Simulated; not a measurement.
TiZn2O4: field gradients at two levels of theory

Cell: a Materials Project structure (computed, not necessarily an observed phase), atoms as given.

Space group P4_122 (No. 91); a = 6.0760, c = 8.5156 Å.

```
site  Wyckoff  site symmetry       x       y       z
  Ti       4b            .2.  0.5000  0.2393  0.0000
 Zn5       4c            ..2  0.2528  0.2528  0.3750
 Zn9       4a            .2.  0.0000  0.2449  0.0000
 O13       8d              1  0.9739  0.7343  0.2493
 O21       8d              1  0.5142  0.2663  0.2320
```

One atom of each set is listed.

First run. All values are calculated (DFT, PBE, plane waves and PAW, scalar-relativistic, 420 eV cutoff, Γ-centred 4×4×3 k-points, Fermi–Dirac smearing 0.02 eV), not measured.

```
site  V_zz (10²¹ V/m²)     η
  Ti             -0.48  0.31
 Zn5              0.59  0.24
 Zn9             -1.49  0.45
 O13              3.30  0.43
 O21              3.48  0.31
```

Second run. The same atoms and settings, except that the functional is r2SCAN and the cutoff is 500 eV.

Q: What does the second run give?

A: 

```json
{"site": "Ti", "V_zz": "-0.53", "η": "0.29", "change of V_zz": "-0.05"}
{"site": "Zn5", "V_zz": "0.60", "η": "0.34", "change of V_zz": "+0.01"}
{"site": "Zn9", "V_zz": "-1.47", "η": "0.49", "change of V_zz": "+0.02"}
{"site": "O13", "V_zz": "3.07", "η": "0.34", "change of V_zz": "-0.23"}
{"site": "O21", "V_zz": "3.26", "η": "0.23", "change of V_zz": "-0.22"}
```

The largest change of V_zz is on O13, from 3.30 to 3.07. In per cent, |V_zz| changes by -1 to +2 on Zn, -7 to -6 on O (all sites that start above 0.5).

For the second run: At this cell the r2SCAN pressure is -7 GPa, so with r2SCAN the cell would shrink if it were relaxed. The entry's cell may itself be off. With these PAW files V_zz is typically within 2 to 3 % of all-electron values, but misses above 10 % occur on Zn.

Time and hardware: of two timed runs behind this (inputs of 28 atoms), the shorter took 2.4 min of wall time and the longer 3.6 min, on one thread of Arm Neoverse V1. Launch command: `dft run input.yaml --threads 1 --pin off --max-ram 2560MiB --backend cpu --events-out ev --progress --plain --runs-dir out`. The hosts were shared with other jobs. The program was a development build.
